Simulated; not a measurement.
Choice of functional: Rb

```
Rb
1.0
    -2.80600    2.80600    2.80600
     2.80600   -2.80600    2.80600
     2.80600    2.80600   -2.80600
Rb
1
Direct
  0.00000 0.00000 0.00000
```

The structure is an experimental refinement, used without relaxation.

One fixed cell is solved with several functionals by LAPW (all electrons), scalar-relativistically. A positive pressure means that the functional wants a larger cell.

Numerical set-up: a Γ-centred 8×8×8 k mesh, Fermi–Dirac smearing of 0.05 eV, basis error target 1 meV/atom, no spin polarisation.

```json
{"setting": "PBE", "P (GPa)": "0.10", "lowest level at Γ above −25 eV, from the valence-band top or, without a gap, the Fermi level (eV)": "-12.95"}
{"setting": "LDA", "P (GPa)": "-0.35", "lowest level at Γ above −25 eV, from the valence-band top or, without a gap, the Fermi level (eV)": "-12.90"}
{"setting": "PBEsol", "P (GPa)": "-0.06", "lowest level at Γ above −25 eV, from the valence-band top or, without a gap, the Fermi level (eV)": "-12.90"}
{"setting": "r²SCAN", "P (GPa)": "0.22", "lowest level at Γ above −25 eV, from the valence-band top or, without a gap, the Fermi level (eV)": "-13.60"}
```

Cost: 4 timed runs behind this needed 1.4 to 2.2 s of wall time each, on one thread of Arm Neoverse V2 (where recorded). Launch command: `dft run input.yaml --threads 1 --pin off --max-ram 2048MiB --backend cpu --events-out ev --progress --plain --runs-dir out`. Some hosts were shared, and the program was a development build.
